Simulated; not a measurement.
The system is NbRu.

```
Ru Nb
1.0
     3.00000    0.00000    0.00000
     0.00000    3.00000    0.00000
     0.00000    0.00000    3.38000
Ru Nb
1 1
Direct
  0.50000 0.50000 0.50000
  0.00000 0.00000 0.00000
```

Base run:

| Item | Value |
| --- | --- |
| Program | unnamed code |
| Functional | PBEsol |
| Potentials or basis | all-electron LAPW, non-relativistic |
| Cutoff | 257 eV |
| Density cutoff | 1027 eV |
| Basis error allowed | 0.001 eV/atom |
| k mesh | 9 × 9 × 8 |
| Occupations | fermi-dirac, width 0.05 eV |
| Spin | no spin polarisation |

Its results: pressure 8.3 GPa.

Q: After a change of settings the same cell gave: pressure 4.6 GPa. Which change was it?
A. potentials or basis from all-electron LAPW, non-relativistic to all-electron LAPW, scalar-relativistic
B. functional from PBEsol to LDA; potentials or basis from all-electron LAPW, non-relativistic to all-electron LAPW, scalar-relativistic
C. functional from PBEsol to r2SCAN; potentials or basis from all-electron LAPW, non-relativistic to all-electron LAPW, scalar-relativistic

A: A.

Caveats: relativity is left out, which matters for the heavier elements (some runs).

Not every run made on this cell is shown here.

Timing: 6 timed runs behind this (inputs of 2 atoms) took 18 to 64 s of wall time each (median 28 s), on one thread of various AMD EPYC, Arm Neoverse and Intel Xeon processors. The hosts were shared with other jobs. The program was a development build.
